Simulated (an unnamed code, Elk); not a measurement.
**Band structure of CdAu**

```
Cd Au
1.0
     3.36096    0.00000    0.00000
     0.00000    3.36096    0.00000
     0.00000    0.00000    3.36096
Cd Au
1 1
Direct
  0.00000 0.00000 0.00000
  0.50000 0.50000 0.50000
```

Atom numbers follow the list: Cd1, Au2.

The conventional cell has a = 3.361 Å, b = 3.361 Å, c = 3.361 Å, α = 90.00°, β = 90.00°, γ = 90.00°. Cd (atom 1) is surrounded by 8 Au at 2.91 Å. Around Au (atom 2) lie 8 Cd at 2.91 Å.

The cell is the one relaxed in the Materials Project (mp-2757), not relaxed further here; entries there can be hypothetical.

Spin–orbit coupling is left out, though it moves levels of the heavy atoms by tenths of an eV or more.

Method: DFT, PBE, all-electron APW+lo, Dirac cores, scalar-relativistic bands in Elk 11.2.3 with local patches.

The runs use a Γ-centred 9×9×9 k mesh, Fermi–Dirac smearing of 0.0816 eV, R·Kmax = 8 on the mean sphere radius, lmax = 10, no spin polarisation; the unnamed code's LAPW agrees with Elk's plain run of this crystal in finding no gap (where the two part, Elk's levels and gaps are left out).

Points in fractions of the reciprocal vectors of this cell: Γ (0, 0, 0), X (0, 0.5, 0), M (0.5, 0.5, 0), R (0.5, 0.5, 0.5). The path joins them by straight lines in the order Γ–X–M–Γ–R–X–R–M; legs that retrace an earlier one aren't tabulated. Energies are in eV from the Fermi level.

Question: Metal or insulator at this level of theory?

Answer: No gap opens: metallic or semimetallic.

Question: Tabulate bands 21 to 27, counted from the lowest band of the run, along the path.

Answer: 
```json
{"k (1/Å)": "0.00", "point": "Γ", "band 21": "-4.86", "band 22": "-3.60", "band 23": "-3.60", "band 24": "-3.60", "band 25": "4.75", "band 26": "4.75", "band 27": "4.75"}
{"k (1/Å)": "0.19", "point": "", "band 21": "-4.82", "band 22": "-3.70", "band 23": "-3.70", "band 24": "-3.62", "band 25": "3.50", "band 26": "5.06", "band 27": "5.06"}
{"k (1/Å)": "0.37", "point": "", "band 21": "-4.71", "band 22": "-3.95", "band 23": "-3.95", "band 24": "-3.67", "band 25": "1.45", "band 26": "5.92", "band 27": "5.92"}
{"k (1/Å)": "0.56", "point": "", "band 21": "-4.59", "band 22": "-4.23", "band 23": "-4.23", "band 24": "-3.73", "band 25": "-0.50", "band 26": "7.20", "band 27": "7.20"}
{"k (1/Å)": "0.75", "point": "", "band 21": "-4.60", "band 22": "-4.43", "band 23": "-4.43", "band 24": "-3.78", "band 25": "-2.02", "band 26": "8.79", "band 27": "8.79"}
{"k (1/Å)": "0.93", "point": "X", "band 21": "-4.75", "band 22": "-4.51", "band 23": "-4.51", "band 24": "-3.80", "band 25": "-2.61", "band 26": "10.37", "band 27": "10.37"}
{"k (1/Å)": "1.12", "point": "", "band 21": "-5.06", "band 22": "-4.43", "band 23": "-4.00", "band 24": "-3.80", "band 25": "-2.59", "band 26": "8.12", "band 27": "8.50"}
{"k (1/Å)": "1.31", "point": "", "band 21": "-4.81", "band 22": "-4.24", "band 23": "-3.80", "band 24": "-3.32", "band 25": "-2.51", "band 26": "5.71", "band 27": "6.29"}
{"k (1/Å)": "1.50", "point": "", "band 21": "-4.35", "band 22": "-4.02", "band 23": "-3.79", "band 24": "-2.59", "band 25": "-2.37", "band 26": "3.44", "band 27": "4.36"}
{"k (1/Å)": "1.68", "point": "", "band 21": "-3.85", "band 22": "-3.79", "band 23": "-3.57", "band 24": "-2.04", "band 25": "-1.90", "band 26": "1.45", "band 27": "2.89"}
{"k (1/Å)": "1.87", "point": "M", "band 21": "-3.78", "band 22": "-3.78", "band 23": "-3.21", "band 24": "-1.55", "band 25": "-1.55", "band 26": "0.34", "band 27": "2.27"}
{"k (1/Å)": "2.09", "point": "", "band 21": "-3.88", "band 22": "-3.77", "band 23": "-3.57", "band 24": "-2.92", "band 25": "-0.95", "band 26": "1.13", "band 27": "3.37"}
{"k (1/Å)": "2.31", "point": "", "band 21": "-4.16", "band 22": "-4.08", "band 23": "-4.07", "band 24": "-3.75", "band 25": "0.24", "band 26": "1.51", "band 27": "6.13"}
{"k (1/Å)": "2.53", "point": "", "band 21": "-4.46", "band 22": "-4.44", "band 23": "-4.16", "band 24": "-3.71", "band 25": "1.63", "band 26": "1.92", "band 27": "7.80"}
{"k (1/Å)": "2.75", "point": "", "band 21": "-4.70", "band 22": "-4.12", "band 23": "-4.02", "band 24": "-3.66", "band 25": "2.66", "band 26": "3.05", "band 27": "6.28"}
{"k (1/Å)": "2.97", "point": "", "band 21": "-4.82", "band 22": "-3.74", "band 23": "-3.74", "band 24": "-3.62", "band 25": "3.82", "band 26": "4.24", "band 27": "5.17"}
{"k (1/Å)": "3.19", "point": "Γ", "band 21": "-4.86", "band 22": "-3.60", "band 23": "-3.60", "band 24": "-3.60", "band 25": "4.75", "band 26": "4.75", "band 27": "4.75"}
{"k (1/Å)": "3.42", "point": "", "band 21": "-4.84", "band 22": "-3.80", "band 23": "-3.67", "band 24": "-3.67", "band 25": "3.99", "band 26": "4.52", "band 27": "4.52"}
{"k (1/Å)": "3.65", "point": "", "band 21": "-4.76", "band 22": "-4.16", "band 23": "-3.86", "band 24": "-3.86", "band 25": "3.10", "band 26": "3.98", "band 27": "3.98"}
{"k (1/Å)": "3.89", "point": "", "band 21": "-4.60", "band 22": "-4.17", "band 23": "-4.10", "band 24": "-4.10", "band 25": "2.54", "band 26": "3.42", "band 27": "3.42"}
{"k (1/Å)": "4.12", "point": "", "band 21": "-4.71", "band 22": "-4.02", "band 23": "-4.02", "band 24": "-3.34", "band 25": "2.23", "band 26": "3.06", "band 27": "3.06"}
{"k (1/Å)": "4.35", "point": "", "band 21": "-5.10", "band 22": "-3.63", "band 23": "-3.63", "band 24": "-1.58", "band 25": "2.09", "band 26": "3.05", "band 27": "3.05"}
{"k (1/Å)": "4.58", "point": "", "band 21": "-5.45", "band 22": "-3.30", "band 23": "-3.30", "band 24": "0.62", "band 25": "2.08", "band 26": "3.43", "band 27": "3.43"}
{"k (1/Å)": "4.81", "point": "R", "band 21": "-5.58", "band 22": "-3.18", "band 23": "-3.18", "band 24": "1.82", "band 25": "2.13", "band 26": "3.88", "band 27": "3.88"}
{"k (1/Å)": "5.03", "point": "", "band 21": "-5.45", "band 22": "-3.34", "band 23": "-3.24", "band 24": "0.90", "band 25": "1.81", "band 26": "3.06", "band 27": "3.57"}
{"k (1/Å)": "5.25", "point": "", "band 21": "-5.16", "band 22": "-3.74", "band 23": "-3.44", "band 24": "-0.66", "band 25": "0.27", "band 26": "3.70", "band 27": "3.90"}
{"k (1/Å)": "5.47", "point": "", "band 21": "-4.90", "band 22": "-4.24", "band 23": "-3.72", "band 24": "-1.82", "band 25": "-1.31", "band 26": "4.76", "band 27": "5.02"}
{"k (1/Å)": "5.69", "point": "", "band 21": "-4.69", "band 22": "-4.68", "band 23": "-3.81", "band 24": "-2.68", "band 25": "-2.38", "band 26": "6.16", "band 27": "6.74"}
{"k (1/Å)": "5.91", "point": "", "band 21": "-5.02", "band 22": "-4.55", "band 23": "-3.80", "band 24": "-3.79", "band 25": "-2.57", "band 26": "8.09", "band 27": "8.73"}
{"k (1/Å)": "6.13", "point": "X", "band 21": "-4.75", "band 22": "-4.51", "band 23": "-4.51", "band 24": "-3.80", "band 25": "-2.61", "band 26": "10.37", "band 27": "10.37"}
{"k (1/Å)": "7.45", "point": "R", "band 21": "-5.58", "band 22": "-3.18", "band 23": "-3.18", "band 24": "1.82", "band 25": "2.13", "band 26": "3.88", "band 27": "3.88"}
{"k (1/Å)": "7.69", "point": "", "band 21": "-5.42", "band 22": "-3.41", "band 23": "-3.18", "band 24": "1.16", "band 25": "2.13", "band 26": "2.43", "band 27": "2.43"}
{"k (1/Å)": "7.92", "point": "", "band 21": "-4.94", "band 22": "-3.94", "band 23": "-3.20", "band 24": "0.60", "band 25": "0.67", "band 26": "0.67", "band 27": "2.17"}
{"k (1/Å)": "8.16", "point": "", "band 21": "-4.25", "band 22": "-4.25", "band 23": "-3.21", "band 24": "-0.82", "band 25": "-0.82", "band 26": "0.39", "band 27": "2.24"}
{"k (1/Å)": "8.39", "point": "M", "band 21": "-3.78", "band 22": "-3.78", "band 23": "-3.21", "band 24": "-1.55", "band 25": "-1.55", "band 26": "0.34", "band 27": "2.27"}
```

Wall time of the runs with 2 atoms in the input: unnamed code, 26 s on one thread of Intel Xeon Platinum 8488C (Sapphire Rapids). Some hosts were shared with other jobs. The unnamed code was a development build.
